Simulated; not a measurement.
## Compressing SiS$_{2}$: a fit and a missing row

SiS$_{2}$, I-42d, a = 5.500 Å, c = 8.608 Å. The structure is a COD entry; whether it is the stable form wasn't checked. The program: PBEsol, PAW, 420 eV, Γ-centred 6×6×6 mesh on 6 atoms, Gaussian smearing 0.02 eV; no spin polarisation. Shape and atoms are relaxed at each volume; pressure is positive in compression.

```tsv
V (Å³/atom)	P (GPa)
19.097	?
19.748	2.93
20.399	1.82
21.050	0.89
21.701	0.01
22.352	-0.72
23.003	-1.31
23.871	-1.94
```

**Question.** Take V0 = 21.701 Å³/atom, count pressures from its P0 = 0.01 GPa, fit the third-order Birch–Murnaghan form to the other rows, and predict the missing pressure.

**Answer.** With the Eulerian strain f = ½[(V0/V)^(2/3) − 1] and y = (P − P0)/[3f(1 + 2f)^(5/2)], the form is the line y = B0 + 1.5 B0 (B0′ − 4) f. Rows (f, y): 0.03244, 25.64; 0.02106, 25.84; 0.01026, 27.17; -0.00976, 26.19; -0.01905, 25.45; -0.03078, 24.75. Means f = 0.0006950, y = 25.840; Σ(Δf)² = 0.003004, ΣΔfΔy = 0.04472; the slope is their ratio. y = 25.83 + 14.89 f GPa, so B0 = 25.8 GPa and B0′ = 4 + 2 × (14.89)/(3 × 25.83) = 4.38. At V = 19.097, f = 0.04448, y = 26.492 and P = 4.38 GPa. The run gave 4.21 GPa, so the fit is 0.17 GPa too high, 2.8 % of the span of the series, against an rms of 0.04 GPa on the fitted rows. The row lies outside the fitted range. A fourth-order term fitted to the same rows gives P = 4.03 GPa at this row's volume (the line 4.38, the run 4.21), no gain.

Wall-clock times with 6 atoms in the input, where recorded: PBEsol cell relaxation, 8.1 s on 4 threads of Intel Xeon 6975P-C (Granite Rapids); PBEsol fixed-volume relaxation (7 runs), 20 to 31 s each on 2 threads of Intel Xeon Platinum 8259CL (Skylake/Cascade Lake). This isn't a like-for-like benchmark. The hosts were shared, and the program was a development build.
